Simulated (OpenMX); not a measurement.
Runs of OpenMX 3.8.5 on PbO (Litharge). Symmetry: P4/nmm, No. 129, tetragonal system. The conventional cell has a = 3.990 Å, b = 3.990 Å, c = 5.010 Å, α = 90.00°, β = 90.00°, γ = 90.00°. Pb (site symmetry 4mm) is surrounded by 4 O at 2.33 Å. Around O (site symmetry -4m2) lie 4 Pb at 2.33 Å. 

```tsv
potentials or basis	spin	SCF threshold	pressure (GPa)	moment (μB)	largest force (eV/Å)
OpenMX 2013 PBE set, Pb8.0-s3p2d2f1, O6.0-s2p2d1, grid cutoff 500 Ry	off	1e-08 Ha	4.2	-	0.36
OpenMX 2013 PBE set, Pb8.0-s3p2d2f1, O6.0-s2p2d1, grid cutoff 500 Ry	non-collinear, zero start	1e-07 Ha	-	0.00	0.36
OpenMX 2013 PBE set, Pb8.0-s3p2d2, O6.0-s2p2, grid cutoff 500 Ry	off	1e-08 Ha	7.3	-	0.86
OpenMX 2013 PBE set, Pb8.0-s3p2d2f1, O6.0-s2p2d1, grid cutoff 500 Ry	non-collinear, zero start, SOC	1e-07 Ha	-	0.00	(a)
```

Alike in all rows: task band structure; level PBE; cell as given; k mesh 5 × 5 × 5; smearing fermi-dirac 0.05 eV.

**Question.** Fill in the values left out.

**Answer.** (a) 0.41.

Caveats: the basis of atomic orbitals isn't converged, which shifts pressures, moduli and gaps; total energies with and without spin-orbit coupling shouldn't be compared in this program (some runs).

Wall times with 4 atoms in the input: PBE band structure (3 runs), 3.7 to 10 min each; PBE band structure with spin-orbit coupling, 9.6 min. They ran on one thread of Arm Neoverse V2 or Intel Xeon 6975P-C (Granite Rapids). Launch command: `openmx PbO.dat -nt 1 > PbO.std`. This isn't a like-for-like benchmark. The hosts were shared with other jobs, which can slow a run.
